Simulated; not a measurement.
## How far is PAW off for Ag$_{2}$O?

```
Ag O
1.0
     3.21547    0.00000    0.00000
    -1.60773    2.78468    0.00000
     0.00000    0.00000    4.98855
Ag O
2 1
Cartesian
  1.6077 0.9282 1.4336
  0.0000 1.8565 3.5549
  0.0000 0.0000 0.0000
```

Atom numbers follow the list: Ag1, Ag2, O3.

Conventional cell: a = 3.215 Å, b = 3.215 Å, c = 4.989 Å, α = 90.00°, β = 90.00°, γ = 120.00°. Ag (atom 1) is surrounded by 3 O at 2.35 Å. Around O (atom 3) lie 6 Ag at 2.35 Å.

Structure from Materials Project entry mp-7711 (possibly hypothetical), not relaxed further.

Methods: DFT, r2SCAN, PAW with the program's default frozen-core files, scalar-relativistic; DFT, r2SCAN, all-electron PAW with datasets made for the crystal, scalar-relativistic; DFT, r2SCAN, all-electron LAPW, scalar-relativistic.

For PAW: a Γ-centred 13×13×7 k mesh, Fermi–Dirac smearing of 0.03 eV, cutoff 500 eV, no spin polarisation; the PAW files were made with PBE, and the program remakes their frozen cores for this functional. The crystal-made all-electron datasets (AE datasets) take a cutoff of 300 eV at this cell. LAPW targets a basis error of 1 meV/atom. The runs share mesh, smearing and spin set-up. Plane-wave (PAW) pressures include the program's estimate of the Pulay term.

Stress and pressure are positive in compression.

No spin–orbit coupling: at heavy atoms the gradients can be off by tens of per cent for that reason.

In a metal, gradients converge slowly with the k mesh: the values move by tens of per cent from one mesh to another, at times in sign, so only the comparison on one mesh counts.

Levels count from the Fermi level.

| quantity | PAW | AE datasets | LAPW |
| --- | --- | --- | --- |
| pressure (GPa) | -5.13 | -5.14 | -5.14 |
| stress xx (GPa) | -4.55 | -4.55 | -4.56 |
| stress zz (GPa) | -6.31 | -6.31 | -6.32 |
| force on Ag1, z (eV/Å) | ? | -0.073 | -0.073 |
| highest filled level at A (eV) | -0.254 | -0.254 | -0.254 |
| lowest empty level at A (eV) | 2.441 | 2.444 | 2.444 |
| highest filled level at L (eV) | -1.377 | -1.378 | -1.378 |
| lowest empty level at L (eV) | 0.158 | 0.158 | 0.158 |
| field gradient Vzz at Ag1 (10²¹ V/m²) | -0.93 | -0.95 | – |
| field gradient Vzz at O3 (10²¹ V/m²) | 4.57 | 4.55 | – |

(1) What belongs in the row "force on Ag1, z (eV/Å)", column "PAW"?

Answers

(1) -0.063.

Cost: 3 timed runs behind this (inputs of 3 atoms) took 25 to 57 s of wall time each, on one thread (processor not recorded). Launch command: `dft run input.yaml --threads 1 --pin off --max-ram 4096MiB --backend cpu --events-out ev --progress --plain --runs-dir out`. The program was a development build.
